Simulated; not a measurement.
**MgTe: a single-point run**

Aim: a sound single-point run of MgTe. The structure is shown as the input types it.

Program: an electronic-structure code. Level of theory: DFT, r2SCAN, all-electron LAPW, scalar-relativistic; levels and slopes on a fine mesh, independent-particle optical spectra. These are calculated values, not measurements.

1 further run of the same task is left out (it didn't finish).

### Step 1. Starting point

It takes space group P6_3mc (No. 186, hexagonal). The conventional cell has a = 4.577 Å, b = 4.577 Å, c = 7.454 Å, α = 90.00°, β = 90.00°, γ = 120.00°. Mg (site symmetry 3m) is surrounded by 4 Te at 2.80 Å. Te (site symmetry 3m) is surrounded by 4 Mg at 2.80 Å.

As a file:

```cif
data_structure
_symmetry_space_group_name_H-M 'P 1'
_symmetry_Int_Tables_number 1
_cell_length_a 4.5769
_cell_length_b 4.5769
_cell_length_c 7.4537
_cell_angle_alpha 90.000
_cell_angle_beta 90.000
_cell_angle_gamma 120.000
_cell_volume 135.22
loop_
_atom_site_label
_atom_site_type_symbol
_atom_site_fract_x
_atom_site_fract_y
_atom_site_fract_z
_atom_site_occupancy
Mg1 Mg 0.33333 0.66667 0.00438 1
Mg2 Mg 0.66667 0.33333 0.50438 1
Te1 Te 0.33333 0.66667 0.38062 1
Te2 Te 0.66667 0.33333 0.88062 1
```

### Step 2. The calculation

File input.yaml:

```yaml
crystal:
  lattice:
    - [4.57685797821, 0.0, 0.0]
    - [-2.28842898911, 3.96367527864, 0.0]
    - [0.0, 0.0, 7.45372988869]
  atoms:
    - { symbol: Mg, position: [0.333333333333, 0.666666666667, 0.004383763016] }
    - { symbol: Mg, position: [0.666666666667, 0.333333333333, 0.504383763016] }
    - { symbol: Te, position: [0.333333333333, 0.666666666667, 0.380616236984] }
    - { symbol: Te, position: [0.666666666667, 0.333333333333, 0.880616236984] }
kpoints:
  mp_grid: { grid: [1, 1, 1] }
scf:
  occupations: { method: fixed }
  max_iter: 80
hamiltonian:
  xc: r2scan
  pseudopotentials: { kind: all_electron, lapw: { basis_error: 0.001 } }
output:
  forces: true
  stress: true
  eigenvalues: true
  eigenstates:
    nscf_kmesh: { grid: [8, 8, 6] }
    de_dk: true
    e_range: [-9, 13.16239173282]
  optics:
    e_range: [0, 20]
    de: 0.2
    sigma: 0.15
    bands: { spectra_wanted_up_to: 20 }
    nscf_kmesh: { grid: [8, 8, 6] }
checkpoint:
  write: ck
  write_wavefunctions: false
```

Command:

```
$ dft run input.yaml --threads 2 --pin off --max-ram 6144MiB --backend cpu --events-out ev --progress --plain --runs-dir out
```

Q: Will this input give a usable result? If not, why, and what should change?

The program finished normally. That alone doesn't make the input a sound one.

The suspect setting: kpoints.mp_grid.grid is [1, 1, 1]. The zone is sampled at a single point, which suits only large cells or molecules.

The test: set kpoints.mp_grid.grid to [6, 6, 4].

Of two timed runs behind this (inputs of 4 atoms), the shorter took 63 s of wall time and the longer 78 s, on 2 threads of Arm Neoverse V2. For example: r2SCAN band structure, 78 s. The hosts were shared, and the program was a development build.
